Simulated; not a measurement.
# How much do the gradients of SnH8N2Cl6 depend on the method?

Cell: a computed structure from the Materials Project (it need not be an observed phase).

```cif
data_SnH8N2Cl6
_symmetry_space_group_name_H-M 'Fm-3m'
_symmetry_Int_Tables_number 225
_cell_length_a 9.9890
_cell_length_b 9.9890
_cell_length_c 9.9890
_cell_angle_alpha 90.000
_cell_angle_beta 90.000
_cell_angle_gamma 90.000
loop_
_atom_site_label
_atom_site_type_symbol
_atom_site_symmetry_multiplicity
_atom_site_Wyckoff_symbol
_atom_site_fract_x
_atom_site_fract_y
_atom_site_fract_z
Sn Sn 4 a 0.0000 0.0000 0.0000
H H 32 f 0.1907 0.3093 0.1907
N N 8 c 0.2500 0.2500 0.2500
Cl Cl 24 e 0.5000 0.2449 0.5000
```

One atom of each set is listed; the run and its k-mesh use a cell of 17 atoms with edges of 7.06, 7.06, 7.06 Å.

First run. Method: Kohn–Sham DFT, PBE, plane waves and PAW, scalar-relativistic, 420 eV cutoff, Γ-centred 5×5×5 k-points, Fermi–Dirac smearing 0.02 eV.

| site | V_zz (10²¹ V/m²) | η |
| --- | --- | --- |
| H | 3.18 | 0.00 |
| Cl | 16.66 | 0.00 |

Second run. The same atoms and settings, except that the functional is r2SCAN and the cutoff is 500 eV.

(1) Given the first result, estimate the second.

## Answers

(1) 

```csv
site,V_zz,η,change of V_zz
H,3.10,0.00,-0.08
Cl,16.08,0.00,-0.58
```

The largest change of V_zz is on Cl, from 16.66 to 16.08. In per cent, |V_zz| changes by -2 on H, -4 on Cl (all sites that start above 0.5). Sites without a gradient aren't listed.

Without spin–orbit coupling (the program notes it for Sn) the gradients can shift by some per cent, and by up to a factor of two, as the program warns. The lattice is static: at room temperature ammonium may turn and average the couplings of its hydrogen.
For the first run: The largest force is 0.3 eV/Å, so the atoms aren't at the calculated equilibrium and relaxing them would move these values.

Time and hardware: of two timed runs behind this (inputs of 17 atoms), the shorter needed 15 s of wall time and the longer 34 s, on one thread of Arm Neoverse V1. Launch command: `dft run input.yaml --threads 1 --pin off --max-ram 2560MiB --backend cpu --events-out ev --progress --plain --runs-dir out`. The hosts were shared with other jobs. The program was a development build.
